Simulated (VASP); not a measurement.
Set up this calculation in VASP 6.6.1, as the native input.

```
Task                   : single point
Functional             : PBE
Potentials or basis    : VASP PAW PBE potentials, release 64 (Ni, H)
Cutoff                 : 520 eV
k mesh                 : 20 × 20 × 20
Occupations            : gaussian, width 0.1 eV
Spin                   : no spin polarisation
Dipole correction      : no
Further INCAR settings : ALGO = Fast; EDIFF = 1e-06; NBANDS = 12
```

The structure of NiH lies in POSCAR:

```
NiH
1.0
    0.0000000000      1.8609933599      1.8609933599
    1.8609933599      0.0000000000      1.8609933599
    1.8609933599      1.8609933599      0.0000000000
Ni H
1 1
Direct
    0.0000000000      0.0000000000      0.0000000000
    0.5000000000      0.5000000000      0.5000000000
```

The cell comes from a database or a generator and needn't be the stable form of this composition.

The input as run:

INCAR

```
SYSTEM = NiH
PREC = Accurate
ENCUT = 520
EDIFF = 1E-6
ISMEAR = 0
SIGMA = 0.1
LREAL = .FALSE.
LASPH = .TRUE.
NELM = 100
ALGO = Fast
ISIF = 2
LWAVE = .FALSE.
LCHARG = .FALSE.
GGA = PE
NBANDS = 12
```

KPOINTS

```
regular mesh
0
G
  20 20 20
  0 0 0
```

Potentials or basis: VASP PAW PBE potentials, release 64 (Ni, H).

The run is started by

```bash
$ cat potpaw_PBE.64/Ni/POTCAR potpaw_PBE.64/H/POTCAR > POTCAR
$ mpirun -np 1 vasp_std > vasp.out
```

Results of the run:

| Item | Value |
| --- | --- |
| Pressure | -0.9 GPa |
| Band gap on the k mesh | none (metal or under the smearing width) |

Wall time 28 s on 1 thread of Intel(R) Xeon(R) Platinum 8375C CPU @ 2.90GHz (Ice Lake) (shared host), peak memory 0.16 GiB.
